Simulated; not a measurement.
TiCo3 (space group Pm-3m) relaxed with several functionals (plane waves to 420 eV, scalar-relativistic PAW, no spin-orbit coupling, symmetry kept). The database cell has 11.80 Å³/atom; its temperature or method isn't stated, so the comparison with it is no error of the functional. Collinear spin. The rows ended in different magnetic states, which can move the volume more than the functional does, and a row that lost its moments may have ended in a higher state.

| functional | conventional cell | V (Å³/atom) | against the database cell (%) | gap on mesh (eV) | largest moment (μB) |
| --- | --- | --- | --- | --- | --- |
| PBE | a = 3.605 Å, b = 3.605 Å, c = 3.605 Å, α = 90.00°, β = 90.00°, γ = 90.00° | 11.71 | -0.8 | 0.00 | 1.11 |
| LDA | a = 3.490 Å, b = 3.490 Å, c = 3.490 Å, α = 90.00°, β = 90.00°, γ = 90.00° | 10.63 | -10.0 | 0.00 | 0.00 |
| PBE+D3(BJ) | a = 3.561 Å, b = 3.561 Å, c = 3.561 Å, α = 90.00°, β = 90.00°, γ = 90.00° | 11.29 | -4.3 | 0.00 | 1.04 |

Timing: 3 of the runs behind this (inputs of 4 atoms) took 1.7 to 3.6 min of wall time each, on one thread of AMD EPYC 7R43 (Zen 3). The hosts were shared, so the times are rough. The program was a development build.
